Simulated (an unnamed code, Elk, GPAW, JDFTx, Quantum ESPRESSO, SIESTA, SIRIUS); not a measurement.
NaI: programs and potentials compared

```
I Na
1.0
     0.00000    3.23640    3.23640
     3.23640    0.00000    3.23640
     3.23640    3.23640    0.00000
I Na
1 1
Direct
  0.50000 0.50000 0.50000
  0.00000 0.00000 0.00000
```

Alike in all runs: task equation of state; functional PBEsol; k mesh 7 × 7 × 7; occupations fermi-dirac, width 0.05 eV; no spin polarisation; no spin-orbit coupling.

```tsv
program and potentials	plane-wave cutoff (eV)	notes	equilibrium volume (Å³/atom)	bulk modulus (GPa)
Elk, all-electron APW+lo, large basis	-	-	32.83	17.0
JDFTx, PseudoDojo-SR-PBEsol-0.4.1-standard with smoothed tails	1197	-	32.80	17.2
SIESTA, files PseudoDojo sr-pbesol-0.4.1-standard, DZP (energy shift 0.003 Ry; two zetas on semicore shells)	-	atomic basis	33.14	18.2
SIRIUS, all-electron FP-LAPW, apw+lo standard	-	-	32.81	17.5
GPAW, PAW data sets generated for this functional	800	-	32.86	17.1
unnamed code, all-electron LAPW, scalar-relativistic	-	-	32.83	17.1
Quantum ESPRESSO, PseudoDojo 0.4.1 SR PBEsol standard	1197	-	32.81	17.2
```

The equilibrium volume spans 32.80 (JDFTx, PseudoDojo-SR-PBEsol-0.4.1-standard with smoothed tails) to 33.14 Å³/atom (SIESTA, files PseudoDojo sr-pbesol-0.4.1-standard, DZP (energy shift 0.003 Ry; two zetas on semicore shells)), with all-electron results at 32.81 to 32.83. The bulk modulus spans 17.0 (Elk, all-electron APW+lo, large basis) to 18.2 GPa (SIESTA, files PseudoDojo sr-pbesol-0.4.1-standard, DZP (energy shift 0.003 Ry; two zetas on semicore shells)), with all-electron results at 17.0 to 17.5. The bulk modulus of SIESTA, files PseudoDojo sr-pbesol-0.4.1-standard, DZP (energy shift 0.003 Ry; two zetas on semicore shells) lies far from the others; the cause wasn't traced. Rows in atomic bases carry the error of their basis and grid, which can be large.

Differences between rows come from potentials, basis sets and numerical settings, since the functional is the same but for its coding. Runs on potential files found faulty are left out.

Wall times with 2 atoms in the input: PBEsol equation of state in the unnamed code, 21 s on one thread. The hosts were shared with other jobs. The unnamed code was a development build. Quantum ESPRESSO was version 7.5.
